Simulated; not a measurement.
**K2S: the effect of functional**

The system is K2S.

```
K S
1.0
     0.00000    3.70694    3.70694
     3.70694    0.00000    3.70694
     3.70694    3.70694    0.00000
K S
2 1
Direct
  0.25000 0.25000 0.25000
  0.75000 0.75000 0.75000
  0.00000 0.00000 0.00000
```

The cell is a database's computed one.

Alike in all runs:

| Quantity | Value |
| --- | --- |
| Program | unnamed code |
| Task | band structure |
| Potentials or basis | all-electron LAPW, scalar-relativistic |
| Cutoff | 119 eV (chosen from the basis error) |
| Basis error allowed | 0.002 eV/atom |
| k mesh | 6 × 6 × 6 |
| Occupations | fermi-dirac, width 0.05 eV |
| Spin | no spin polarisation |

```csv
functional,gap on the mesh (eV),pressure (GPa)
LDA,2.10,-1.8
PBEsol,2.27,-0.6
r2SCAN,?,?
```

Q: What does the run with functional r2SCAN give?

A: gap on the mesh 2.75 eV; pressure -0.1 GPa.

Runs at the PBE level aren't shown here.

Timing: 3 timed runs behind this (inputs of 3 atoms) took 4.1 to 6.8 s of wall time each, on 2 threads of Intel Xeon Platinum 8375C (Ice Lake). The hosts were shared with other jobs. The program was a development build.
